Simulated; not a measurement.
**Ti3C2: relaxation step by step**

The guess for Ti3C2 was made by a generator: random cell by space group and Wyckoff sites (P6mm, No. 183). Its size is a rough estimate.

```cif
data_structure
_symmetry_space_group_name_H-M 'P 1'
_symmetry_Int_Tables_number 1
_cell_length_a 3.9946
_cell_length_b 3.9946
_cell_length_c 4.9778
_cell_angle_alpha 90.000
_cell_angle_beta 90.000
_cell_angle_gamma 120.000
_cell_volume 68.79
loop_
_atom_site_label
_atom_site_type_symbol
_atom_site_fract_x
_atom_site_fract_y
_atom_site_fract_z
_atom_site_occupancy
Ti1 Ti 0.50000 0.00000 0.68022 1
Ti2 Ti 0.00000 0.50000 0.68022 1
Ti3 Ti 0.50000 0.50000 0.68022 1
C1 C 0.00000 0.00000 0.04401 1
C2 C 0.00000 0.00000 0.56454 1
```

Computed with DFT PBE, scalar-relativistic, plane waves, PAW. Cutoff 420 eV, Gaussian smearing, Γ-centred meshes. Cell and atoms relax first on a coarse mesh and then on a finer one. In between, the cell is made exact in the group found at 0.06 Å. In metals the finer mesh still leaves noise of several meV/atom or more. The steps can't lower the symmetry of their start. No spin polarisation in the relaxation; trial moments died out in a coarse test.

Steps on the 6×6×4 mesh (5 atoms, 14 steps). The free energy counts from the last step; the plane-wave basis is renewed at times, which shifts energy and pressure.

| step | ΔF (meV/atom) | V (Å³/atom) | P (GPa) | largest force component (eV/Å) |
| --- | --- | --- | --- | --- |
| 1 | 1770.7 | 13.76 | 49.98 | 3.381 |
| 2 | 1003.1 | 14.73 | 25.97 | 4.451 |
| 3 | 525.0 | 15.33 | 14.45 | 4.378 |
| 4 | 223.3 | 15.82 | 9.46 | 3.374 |
| 5 | 103.2 | 16.34 | 10.57 | 3.463 |
| 6 | 66.8 | 16.67 | 5.93 | 0.480 |
| 7 | 32.4 | 16.86 | -1.96 | 0.248 |
| 8 | 30.1 | 16.43 | -0.87 | 0.183 |
| 9 | 29.6 | 16.22 | -0.07 | 0.042 |
| 10 | 29.6 | 16.30 | 0.03 | 0.012 |
| 11 | 3.7 | 16.30 | 2.09 | 0.010 |
| 12 | 0.3 | 16.37 | 0.49 | 0.008 |
| 13 | 0.2 | 16.42 | -0.17 | 0.002 |
| 14 | 0.0 | 16.42 | -0.17 | 0.002 |

The relaxed structure, after a last relaxation on the converged mesh:

```cif
data_structure
_symmetry_space_group_name_H-M 'P 1'
_symmetry_Int_Tables_number 1
_cell_length_a 4.7010
_cell_length_b 4.7010
_cell_length_c 4.2749
_cell_angle_alpha 90.000
_cell_angle_beta 90.000
_cell_angle_gamma 120.000
_cell_volume 81.82
loop_
_atom_site_label
_atom_site_type_symbol
_atom_site_fract_x
_atom_site_fract_y
_atom_site_fract_z
_atom_site_occupancy
Ti1 Ti 0.50000 0.00000 0.50000 1
Ti2 Ti 0.00000 0.50000 0.50000 1
Ti3 Ti 0.50000 0.50000 0.50000 1
C1 C 0.00000 0.00000 0.66034 1
C2 C 0.00000 0.00000 0.33966 1
```

The symmetry goes from P6mm (No. 183) to P6/mmm (No. 191). The volume per atom grows by 18.9 %, from 13.8 to 16.4 Å³. The shortest distance goes from 2.00 Å (Ti–Ti) to 1.37 Å (C–C). The energy falls by about 1.8 eV/atom (the start's value is from the coarse mesh). The end is written in a standard setting, so origin, axes and order of atoms can differ from the start's. Ti is surrounded by 4 Ti at 2.35 Å and 4 C at 2.45 Å; C is surrounded by 1 C at 1.37 Å and 6 Ti at 2.45 Å.

- Volume per atom: 16.4 Å³
- Density: 3.4 g/cm³
- Formation energy: +1.21 eV/atom
- Gap on the 12×12×10 mesh of the 5-atom cell: 0 eV (a metal)

Energies over the elements count from the elements' standard structures at the same level, with no fitted energy shifts.

The last run used Gaussian smearing of 0.10 eV. The reference form of C is held partly by dispersion forces, which this level lacks. Symmetry constrained the relaxation, so the result can be a saddle point. In all, the 3 runs took 71 s on 1 thread of AMD EPYC 9R45 96-Core Processor (Zen 5), on a shared host. Another cell of Ti3C2 relaxed alike, in P6_3/mmc (a Materials Project cell), lies 1.91 eV/atom lower, so this cell isn't the stable form at this level.
